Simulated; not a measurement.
Crystal: SiRu.

```
Ru Si
1.0
     2.91612    0.00000    0.00000
     0.00000    2.91612    0.00000
     0.00000    0.00000    2.91612
Ru Si
1 1
Direct
  0.00000 0.00000 0.00000
  0.50000 0.50000 0.50000
```

The cell comes from a database or a generator and needn't be the stable form of this composition.

| Item | Value |
| --- | --- |
| Program | unnamed code |
| Task | single point |
| Functional | PBEsol |
| Potentials or basis | all-electron LAPW, scalar-relativistic |
| Cutoff | 250 eV (chosen from the basis error) |
| Basis error allowed | 0.001 eV/atom |
| k mesh | 9 × 9 × 9 |
| Occupations | fermi-dirac, width 0.05 eV |
| Spin | no spin polarisation |

On this cell: pressure -1.4 GPa; largest force zero by symmetry; band gap on the k mesh none (metal or under the smearing width).

The same run follows on a disturbed copy (atoms moved at random, drawn with an rms of 0.05 Å):

```
Ru Si
1.0
     2.91612    0.00000    0.00000
     0.00000    2.91612    0.00000
     0.00000    0.00000    2.91612
Ru Si
1 1
Direct
  0.99324 0.98727 0.99249
  0.49619 0.51272 0.50974
```

**Question.** What does the disturbed cell give?

**Answer.** The energy (extrapolated to zero smearing) moves by +9.9 meV/atom; pressure -0.7 GPa; largest force 0.439 eV/Å; band gap on the k mesh none (metal or under the smearing width).

Forces on the atoms (eV/Å):
```
Ru   0.042  0.361  0.246
Si  -0.042 -0.361 -0.246
```

Stress tensor (GPa, compression positive):
```
-0.63  0.17  0.11
 0.17 -0.79  0.97
 0.11  0.97 -0.70
```

Of two timed runs behind this (PBEsol single point; inputs of 2 atoms), the shorter took 3.5 s of wall time and the longer 40 s, on one thread of Intel Xeon 6975P-C (Granite Rapids). Launch command: `dft run input.yaml --threads 1 --pin off --max-ram 3072MiB --backend cpu --events-out ev --progress --plain --runs-dir out`. The hosts were shared, so the times are rough. The program was a development build.
